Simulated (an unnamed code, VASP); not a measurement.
# BeSe in VASP and in the unnamed code

File POSCAR:

```
BeSe
1.0
    0.0000000000      2.5350000000      2.5350000000
    2.5350000000      0.0000000000      2.5350000000
    2.5350000000      2.5350000000      0.0000000000
Se Be
1 1
Cartesian
    3.8025000000      3.8025000000      3.8025000000
    0.0000000000      0.0000000000      0.0000000000
```

File INCAR.step1:

```
ALGO     = Normal         # electronic algorithm
EDIFF    = 1E-5           # SCF threshold, eV
ENCUT    = 520            # plane-wave cutoff, eV
GGA      = PE             # functional
ISIF     = 2              # what is computed and relaxed
ISMEAR   = 0              # smearing method
LASPH    = T              # aspherical terms in the spheres
LCHARG   = F              # write CHGCAR
LREAL    = F              # projectors in reciprocal space
LWAVE    = T              # write WAVECAR
NELM     = 80             # most SCF steps
PREC     = Accurate       # precision mode
SIGMA    = 0.1            # smearing width, eV
```

Contents of INCAR.step2:

```
AEXX     = 0.1            # exact-exchange fraction
ALGO     = Normal         # electronic algorithm
EDIFF    = 1E-7           # SCF threshold, eV
ENCUT    = 520            # plane-wave cutoff, eV
HFRCUT   = -1           
ISIF     = 2              # what is computed and relaxed
ISMEAR   = 0              # smearing method
ISTART   = 1            
IVDW     = 12             # dispersion correction
LASPH    = T              # aspherical terms in the spheres
LCHARG   = F              # write CHGCAR
LHFCALC  = T              # exact exchange
LMIXTAU  = T            
LREAL    = F              # projectors in reciprocal space
LWAVE    = F              # write WAVECAR
METAGGA  = R2SCAN         # meta-GGA
NELM     = 80             # most SCF steps
PREC     = Accurate       # precision mode
PRECFOCK = Normal       
SIGMA    = 0.1            # smearing width, eV
VDW_A1   = 0.4709       
VDW_A2   = 5.9157       
VDW_S6   = 1.0          
VDW_S8   = 1.1236
```

The input KPOINTS:

```
k-points
0
Gamma
  5 5 5
```

The input input.yaml:

```yaml
crystal:
  lattice:
    - [0.0, 2.535, 2.535]
    - [2.535, 0.0, 2.535]
    - [2.535, 2.535, 0.0]
  atoms:
    - { symbol: Se, position: [0.75, 0.75, 0.75] }
    - { symbol: Be, position: [0.0, 0.0, 0.0] }
hamiltonian:
  xc: r2scanh
  pseudopotentials: { kind: paw }
  dispersion: d3bj
kpoints:
  mp_grid: { grid: [5, 5, 5] }
scf:
  occupations: { method: gaussian, width: 0.1 }
output:
  forces: true
  stress: true
  eigenvalues: true
  write_density: true
  write_potential: true
  elf: true
  volumetric_format: npy
```

Alike in both runs: task single point; functional r2SCANh; dispersion D3(BJ); k mesh 5 × 5 × 5; occupations gaussian, width 0.1 eV; no spin polarisation.

|  | VASP | unnamed code |
| --- | --- | --- |
| version | VASP 6.6.1 | unnamed code |
| potentials or method | VASP PAW PBE potentials, release 64 (Se, Be) | unnamed-code PAW |
| plane-wave cutoff (eV) | 520 | 500 |
| valence electrons in the cell | 8 | 18 |

```tsv
	VASP	unnamed code	unnamed code less VASP
gap on the k mesh at the Fermi level (eV)	3.82	3.81	-0.006
least direct gap on the mesh (eV)	6.06	6.06	-0.004
pressure (GPa)	3.1	2.9	-0.20
dispersion energy (meV/atom)	-173.8	-173.9	-0.07
```

With one functional, cell and mesh, what is left measures potentials, basis and numerics. The two sets of potentials don't hold the same shells in valence.

Caveats: the k mesh is coarse (spacing up to 0.43 Å⁻¹), so the values aren't converged, least of all with exact exchange; the PAW data sets were made with another functional, which shifts forces and pressure a little (VASP); an odd mesh through Γ misses points on the zone boundary, where band edges often lie (VASP); odd divisions of the mesh miss points on the zone boundary, where band edges often lie, so the gap on the mesh can be too wide (unnamed code); the PAW data sets come from PBE, with cores solved anew for the run's functional, which leaves a small shift of forces and pressure (unnamed code); the dispersion damping was fitted for another functional or another form of the correction (unnamed code); the thresholds are loose for stress (unnamed code).

How long it took:

|  | VASP | unnamed code |
| --- | --- | --- |
| wall time | not given | 34 s |
| run on | 1 core | 2 threads |
| processor | AMD EPYC 9R45 (Zen 5) | AMD EPYC (Zen 3) |
| launch command | `mpirun -np 1 vasp_std > vasp.out` | `dft run input.yaml --threads 2 --pin off --max-ram 5632MiB --backend cpu --events-out ev --progress --plain --runs-dir out` |

Each time is that of a single run on a shared host, so it is rough. A run may also have computed things that aren't shown. The unnamed code was a development build.
